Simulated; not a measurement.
Relaxed structure of COS on the (100) surface of ZnS, one molecule per 47.3 Å² (the molecule's atoms stand last):

```yaml
crystal:
  lattice:
    - [7.58789, 0.00000, 0.00000]
    - [0.00000, 6.23549, 0.00000]
    - [0.00000, 0.00000, 25.22977]
  atoms:
    - { symbol: Zn, position: [0.50000, 0.99439, 0.31709] }
    - { symbol: Zn, position: [0.00000, 0.99439, 0.31709] }
    - { symbol: S, position: [0.50000, 0.62061, 0.31709] }
    - { symbol: S, position: [0.00000, 0.62061, 0.31709] }
    - { symbol: Zn, position: [0.75000, 0.49439, 0.36050] }
    - { symbol: Zn, position: [0.25000, 0.49439, 0.36050] }
    - { symbol: S, position: [0.75000, 0.12061, 0.36050] }
    - { symbol: S, position: [0.25000, 0.12061, 0.36050] }
    - { symbol: Zn, position: [0.74846, 0.98877, 0.45093] }
    - { symbol: Zn, position: [0.25154, 0.98877, 0.45093] }
    - { symbol: S, position: [0.74955, 0.61209, 0.45045] }
    - { symbol: S, position: [0.25045, 0.61209, 0.45045] }
    - { symbol: Zn, position: [0.00000, 0.43605, 0.47293] }
    - { symbol: Zn, position: [0.50000, 0.43406, 0.47297] }
    - { symbol: S, position: [0.00000, 0.09284, 0.49443] }
    - { symbol: S, position: [0.50000, 0.09274, 0.49655] }
    - { symbol: O, position: [0.00000, 0.37220, 0.61628] }
    - { symbol: C, position: [0.00000, 0.18931, 0.62673] }
    - { symbol: S, position: [0.00000, 0.94492, 0.64068] }
```

Theory: DFT PBE+D3(BJ), scalar-relativistic, plane waves, PAW. Cutoff 420 eV; k points 2×3×1 on the computed 19-atom cell (Γ-centred); Gaussian smearing, width 0.05 eV; no spin polarisation. The cell repeats along c with a dipole correction in the vacuum.

The slab and the molecular layer are also computed alone at these places.

Task: How does the adsorption energy per molecule split into interaction and deformation?

Result: E_ads = -0.208 eV: interaction of the rigid parts -0.178 eV, deformation of the slab +0.006 eV, deformation of the molecule with its lateral interactions -0.036 eV.

Task: How much charge moves across the plane at z = 14.04 Å, midway between slab and molecule?

Result: No net charge (under 0.01 e); half the integral of |Δρ| is 0.03 e.

Task: How does the density difference (whole less rigid parts, positive where electrons gather), summed over the plane, run along c?

Result: (z (Å), Δρ (e/Å)): (6.03, 0.000), (6.17, 0.000), (6.45, 0.000), (6.59, 0.000), (6.73, 0.000), (7.01, 0.000), (7.15, 0.000), (7.29, 0.000), (7.43, 0.000), (7.71, 0.000), (7.85, 0.000), (7.99, 0.000), (8.27, 0.000), (8.41, 0.000), (8.55, 0.000), (8.83, 0.000), (8.97, 0.000), (9.11, 0.000), (9.25, 0.000), (9.53, 0.000), (9.67, 0.000), (9.81, 0.000), (10.09, 0.001), (10.23, 0.001), (10.37, 0.001), (10.65, 0.000), (10.79, 0.000), (10.93, -0.001), (11.21, -0.001), (11.35, -0.001), (11.49, 0.000), (11.63, 0.000), (11.91, 0.000), (12.05, 0.000), (12.19, 0.000), (12.47, -0.002), (12.61, -0.003), (12.76, -0.002), (13.04, 0.001), (13.18, 0.002), (13.32, 0.004), (13.46, 0.004), (13.74, 0.004), (13.88, 0.003), (14.02, 0.002), (14.30, 0.001), (14.44, -0.001), (14.58, -0.003), (14.86, -0.007), (15.00, -0.009), (15.14, -0.009), (15.42, -0.005), (15.56, 0.000), (15.70, 0.003), (15.84, 0.004), (16.12, -0.002), (16.26, -0.003), (16.40, -0.003), (16.68, 0.001), (16.82, 0.003), (16.96, 0.004), (17.24, 0.004), (17.38, 0.003), (17.52, 0.003), (17.66, 0.002), (17.94, 0.001), (18.08, 0.001), (18.22, 0.001), (18.50, 0.000), (18.64, 0.000)

Wall time of the runs, where recorded: PBE+D3(BJ) single point (3 runs, 3 to 19 atoms), 3.5 to 26 s each; PBE+D3(BJ) cell relaxation (4 atoms), 30 s; PBE+D3(BJ) relaxation (5 runs, 3 to 19 atoms), 15 s to 12 min each. They ran on 4 threads of Arm Neoverse V1 or Intel Xeon at 2.7 GHz. Launch command of the longest: `dft run input.yaml --threads 4 --pin off --max-ram 10240MiB --backend cpu --events-out ev --progress --plain --runs-dir out`. The times give a sense of scale, and aren't a controlled comparison. The hosts were shared, so the times are rough. The program was a development build.
